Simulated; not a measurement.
## TiFe

**The experiment.** The Crystallography Open Database holds a cell as deposited of cubic TiFe (space group Pm-3m), temperature not stated (1972): a = 2.976 Å, 13.18 Å³/atom.

Level of theory: DFT, PBE, scalar-relativistic, collinear spin; plane waves to 420 eV with PAW datasets, Γ-centred 12×12×12 mesh, 0.05 eV Gaussian smearing. The datasets are the program's generated set soft_2.

```cif
data_structure
_symmetry_space_group_name_H-M 'Pm-3m'
_symmetry_Int_Tables_number 221
_cell_length_a 2.9543
_cell_length_b 2.9543
_cell_length_c 2.9543
_cell_angle_alpha 90.000
_cell_angle_beta 90.000
_cell_angle_gamma 90.000
_cell_volume 25.79
loop_
_atom_site_label
_atom_site_type_symbol
_atom_site_symmetry_multiplicity
_atom_site_Wyckoff_symbol
_atom_site_fract_x
_atom_site_fract_y
_atom_site_fract_z
_atom_site_occupancy
Ti1 Ti 1 b 0.50000 0.50000 0.50000 1
Fe1 Fe 1 a 0.00000 0.00000 0.00000 1
```

The chain of runs began from a cell as deposited in COD, expanded in volume.

Magnetic state: non-magnetic, site spin moments none.

The cell above was scaled in volume, its shape and atoms being fixed by the lattice's symmetry. Energies are counted from the cell above.

The cell is relaxed to zero pressure at this level.

```
V (Å³/atom)  ΔE (meV/atom)  P (GPa)
      12.18           26.0     12.3
      12.38           13.4      8.6
      12.63            3.2      4.1
      12.89            0.0      0.0
      13.15            3.0     -3.7
      13.41           11.6     -7.0
      13.80           34.0    -11.4
      14.18           66.1    -15.1
```

(1) What do the points give for the equilibrium volume, the bulk modulus and its pressure derivative (third-order Birch–Murnaghan)?

Answer:

(1) V0 = 12.89 Å³/atom, B0 = 194 GPa, B0′ = 4.2.

B0·V0 = 193.8 GPa × 12.89 Å³ = 15.60 eV/atom sets the scale: near the minimum ΔE ≈ ½ B0 V0 x², with x = V/V0 − 1, and a pressure of 1.9 GPa squeezes the volume by about 1 %. At the ends of the curve: x = −5.5 % predicts 23.6 meV/atom and the run gives 26.0; x = +10.0 % predicts 77.9 meV/atom and the run gives 66.1. The lopsidedness is anharmonic: atoms resist being pushed together more than being pulled apart.

**Against experiment.** PBE gives 2.954 Å and 12.89 Å³/atom, −2.2 % in volume (−0.7 % in length) from the database's cell. PBE more often overestimates volumes; a smaller cell is partly the thermal expansion and zero-point motion that the static lattice lacks, roughly 0.5 to 1.2 % in volume at 300 K (room temperature assumed) by Grüneisen's rule, γ·3k_BT/(B0·V0) with γ of 1 to 2.5, too little for this miss. The database's entry may also be off. The run is a metal.

Time and hardware: 8 of the runs behind this (inputs of 2 atoms) needed 2.3 to 7.5 s of wall time each (median 2.8 s), on 4 threads of Arm Neoverse V2. Launch command: `dft run input.yaml --threads 4 --pin off --max-ram 7168MiB --backend cpu --events-out ev --progress --plain --runs-dir out`. The hosts were shared, so the times are rough. The program was a development build.
